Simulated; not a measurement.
How the vibrations of Al2Ru change with volume

Theory: DFT PBEsol, scalar-relativistic, plane waves, PAW. Plane waves to 420 eV; Γ-centred k mesh 18×18×18; Fermi-Dirac smearing of 0.15 eV. No spin polarisation. Phonons by linear response, acoustic sum rule imposed.

The cell, relaxed at this level:
```
Al Ru
1.0
    -1.56239    1.56239    4.20627
     1.56239   -1.56239    4.20627
     1.56239    1.56239   -4.20627
Al Ru
2 1
Direct
  0.65893 0.65893 0.00000
  0.34107 0.34107 0.00000
  0.00000 0.00000 0.00000
```

In a metal, frequencies depend on the k mesh and the smearing, soft modes most.

Cells at 0.98 and 1.02 times the equilibrium volume were relaxed in shape and atoms as far as symmetry leaves them free; γ = −d ln ν / d ln V, modes matched by rank.

Task: Give the optical frequencies at Γ (cm⁻¹) at the three volumes and the mode Grüneisen parameters.

Result:
| 0.98 V | V | 1.02 V | γ | degeneracy |
| --- | --- | --- | --- | --- |
| 262 | 250 | 239 | 2.24 | 1 |
| 271 | 261 | 252 | 1.80 | 2 |
| 343 | 330 | 318 | 1.84 | 2 |
| 455 | 443 | 432 | 1.31 | 1 |

Task: What pressures hold the two strained cells, and what bulk modulus follows?

Result: 3.74 GPa at 0.98 V and -3.35 GPa at 1.02 V, so B = −dP/d ln V ≈ 177 GPa.

Wall-clock times, where recorded: PBEsol fixed-volume relaxation (2 runs, 3 atoms), 64 to 76 s each; PBEsol cell relaxation (3 atoms), 91 s; PBEsol phonon run (3 runs), 4.3 to 4.5 min each. They ran on one thread of various AMD EPYC, Arm Neoverse and Intel Xeon processors. Each time covers all that its run computed. The hosts were shared, and the program was a development build.
